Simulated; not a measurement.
Polymorphs of YB2

Computed with DFT PBE, scalar-relativistic, plane waves, PAW. Settings: cutoff 420 eV, Γ-centred meshes spaced at most about 0.3 Å⁻¹, and about 0.25 Å⁻¹ or finer for metals (2π included), Gaussian smearing. No spin polarisation.

Energies over the elements count from the elements' standard structures at the same level, with no fitted energy shifts.

All energies are static (0 K, no zero-point motion). Only the structures computed here compete, so a lower one can exist.

Invented guesses and database cells were relaxed alike, and ends that match in structure were merged. ΔE counts from the first row. Coordination counts B atoms around Y (those within 1.25 times the shortest such distance or 1.15 times the sum of covalent radii). The ends were matched against large subsets of the Crystallography Open Database and the Materials Project, so a missing match doesn't prove that a structure is unreported.

| # | reached from | type and space group | atoms | Å³/atom | coordination | ΔE (meV/atom) | gap on mesh (eV) | in databases | checks |
| --- | --- | --- | --- | --- | --- | --- | --- | --- | --- |
| 1 | a cell as deposited in COD | AlB2, P6/mmm (No. 191) | 3 | 12.1 | Y 12 | 0 | 0.00 | COD | no imaginary mode at Γ (other wave vectors untested) |
| 2 | cubic Laves (C15) type (Fd-3m) | cubic Laves (C15), Fd-3m (No. 227) | 6 | 11.7 | Y 12 | 1056 | 0.00 | no match | - |
| 3 | fluorite type (Fm-3m) | fluorite, Fm-3m (No. 225) | 3 | 16.5 | Y 8 | 1755 | 0.00 | no match | - |

The lowest: Space group P6/mmm (No. 191), hexagonal, a = 3.295 Å, c = 3.860 Å. Y has 12 B at 2.71 Å; B has 3 B at 1.90 Å and 6 Y at 2.71 Å. Its energy over the elements is −0.58 eV/atom. It is a structure that the Crystallography Open Database (COD) lists.

```xyz
3
Lattice="3.2949 0.0000 0.0000 -1.6475 2.8535 0.0000 0.0000 0.0000 3.8595" Properties=species:S:1:pos:R:3 pbc="T T T"
Y     0.0000    0.0000    0.0000
B     0.0000    1.9023    1.9298
B     1.6475    0.9512    1.9298
```

The second: Space group Fd-3m (No. 227), cubic, a = 6.548 Å. Around Y lie 12 B at 2.71 Å and 4 Y at 2.84 Å; B has 6 B at 2.32 Å and 6 Y at 2.71 Å. Counting B atoms around Y, the first and the second both have Y 12. The first holds B–B nets (shortest 1.90 Å); in the second the shortest B–B distance is 2.32 Å. Shaken at random and relaxed again, row 1 came back. Cells without such a test can be saddle points.

```xyz
6
Lattice="0.0000 3.2741 3.2741 3.2741 0.0000 3.2741 3.2741 3.2741 0.0000" Properties=species:S:1:pos:R:3 pbc="T T T"
Y     0.0000    0.0000    0.0000
Y     1.6371    1.6371    1.6371
B     4.0926    4.0926    4.0926
B     4.0926    2.4556    2.4556
B     2.4556    2.4556    4.0926
B     2.4556    4.0926    2.4556
```

Some structure types and database cells were kept out of the candidates from the start, so a known form may be missing.
